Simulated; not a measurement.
YTe:

```xyz
2
Lattice="0.0000 3.0400 3.0400 3.0400 0.0000 3.0400 3.0400 3.0400 0.0000" Properties=species:S:1:pos:R:3 pbc="T T T"
Te    0.0000    0.0000    0.0000
Y     3.0400    3.0400    3.0400
```

| Quantity | Value |
| --- | --- |
| Program | unnamed code |
| Task | relaxation of cell and atoms |
| Functional | PBEsol |
| Dispersion | D3(BJ)-ATM |
| Potentials or basis | built-in PAW |
| Cutoff | 420 eV (not typed: the program's choice for these potentials) |
| k mesh | 8 × 8 × 8 |
| Occupations | fermi-dirac, width 0.05 eV |
| Spin | no spin polarisation |

At the start: volume 28.09 Å³/atom.

Problem. How do energy, volume and symmetry change on relaxing?

Solution. It ends after 5 steps and the volume is 27.14 Å³/atom (-3.4 %); space group Fm-3m (No. 225, to 0.05 Å).

The path:
| step | energy change (eV) | largest force (eV/Å) | volume (Å³) |
| --- | --- | --- | --- |
| 1 | 0.0000 | 0.0000 | 56.19 |
| 2 | -0.0005 | 0.0000 | 52.47 |
| 3 | -0.0150 | 0.0000 | 54.37 |
| 4 | -0.0151 | 0.0000 | 54.27 |
| 5 | -0.0149 | 0.0000 | 54.27 |

Final structure:
```
Te Y
1.0
     0.00000    3.00506    3.00506
     3.00506    0.00000    3.00506
     3.00506    3.00506    0.00000
Te Y
1 1
Direct
  0.00000 0.00000 0.00000
  0.50000 0.50000 0.50000
```

Caveat: the plane-wave basis is chosen anew once the cell has moved, so the energies of steps on either side of that aren't comparable; pairwise dispersion overbinds metals, which lowers pressure and volume; the PAW data sets come from PBE, with cores solved anew for the run's functional, which leaves a small shift of forces and pressure.

The run behind this (2 atoms in its input) took 9.8 s on 2 threads of Arm Neoverse N1, with a peak memory of 0.35 GiB. Command: `dft run input.yaml --threads 2 --pin off --max-ram 5632MiB --backend cpu --events-out ev --progress --plain --runs-dir out`. The host was shared, so the time is rough. The program was a development build.
